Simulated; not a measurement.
# RbH, a database entry at a rescaled volume

```xyz
2
Lattice="0.0000 3.0490 3.0490 3.0490 0.0000 3.0490 3.0490 3.0490 0.0000" Properties=species:S:1:pos:R:3 pbc="T T T"
Rb    0.0000    0.0000    0.0000
H     3.0490    3.0490    3.0490
```

The numbers come from plane-wave PAW DFT: PBE, no spin polarisation, 420 eV, 7×7×7 Γ-centred k points, gaussian occupations (width 0.1012 eV). Nothing was relaxed.

(1) What do density and ELF say about some of the short contacts?

(2) What is the formation energy?

(3) Is the cell too large or too small?

(4) How is the charge shared?

(5) Metal or insulator? Give the gap.

Origin: a database entry at a rescaled volume. Caveats: the mesh misses a band edge that the path finds.

Results:

(1) Rb–H at 3.05 Å: least valence density 0.06 e/Å³ and ELF 0.06 there, a closed-shell (ionic or weak) contact. These are pseudo-fields; inside the PAW spheres they differ from the all-electron ones.

(2) -0.16 eV an atom against the elements' usual phases (free molecules for gases, crystals otherwise, with no correction for O₂ or N₂), so it is bound against them; other compounds may still compete. Relaxing would lower it.

(3) The pressure is -0.3 GPa (compression positive), so with the atoms held at these fractions the cell is close to zero pressure.

(4) Bader charges in e: Rb +0.76, H -0.76. In the mean Rb gives up most and H takes most.

(5) The gap is 2.93 eV, direct at the points sampled. A semilocal functional usually gives too small a gap.

Cost: the run behind this (2 atoms in its input) needed 6.8 s of wall time on one thread (processor not recorded). The program was a development build.
